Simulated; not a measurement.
Deforming CdAg

```xyz
2
Lattice="3.3300 0.0000 0.0000 0.0000 3.3300 0.0000 0.0000 0.0000 3.3300" Properties=species:S:1:pos:R:3 pbc="T T T"
Cd    1.6650    1.6650    1.6650
Ag    0.0000    0.0000    0.0000
```

Atoms are numbered in the order listed.

The cell is COD entry 9008796, as deposited and not checked against the literature; nothing was relaxed.

The calculation used an electronic-structure code, DFT, PBE, all-electron PAW with datasets made for the crystal, scalar-relativistic.

Sampling and basis: a Γ-centred 12×12×12 k mesh, Fermi–Dirac smearing of 0.05 eV, cutoff 260 eV (chosen by the program for this cell), no spin polarisation.

The unchanged cell is at 4.41 GPa.

In a metal, stresses and small energies carry noise from the k mesh.

x, y and z are the Cartesian axes of the cell as listed; fractional coordinates follow a strain, and an engineering shear is twice the off-diagonal strain component.

Task: One change gave: energy change under 1 meV/atom; stress change (xx, yy, zz, yz, xz, xy) 0.03, 0.03, 0.03, -0.57, -0.57, -0.57 GPa, compression positive. Which change was it?
A. atom 1 (Cd) moved by (0.0462, 0.0462, 0.0462) Å
B. equal xy, yz and zx engineering shear strains of +1 %
C. z strained by -4 % at fixed volume

Result: B. For z strained by -4 % at fixed volume: energy change +1 meV/atom; stress change (xx, yy, zz, yz, xz, xy) -0.02, -0.02, 0.01, 0.00, 0.00, 0.00 GPa, compression positive. For atom 1 (Cd) moved by (0.0462, 0.0462, 0.0462) Å: energy change +6 meV/atom; stress change (xx, yy, zz, yz, xz, xy) 0.23, 0.23, 0.23, 0.15, 0.15, 0.15 GPa, compression positive; change of the force on Cd1 (-0.180, -0.180, -0.180) eV/Å.

Task: What force constant does this one finite step give for Cd1 along its displacement (all its periodic images move with it)?

Result: k = −ΔF·u/|u|² = 3.90 eV/Å², so the force pulls the atom back.

Timing: 4 timed runs behind this (inputs of 2 atoms) took 18 to 46 s of wall time each, on one thread of Arm Neoverse V1 (where recorded). Launch command of the longest: `dft run input.yaml --threads 1 --pin off --max-ram 2048MiB --backend cpu --events-out ev --progress --plain --runs-dir out`. Some hosts were shared, so the times are rough. The program was a development build.
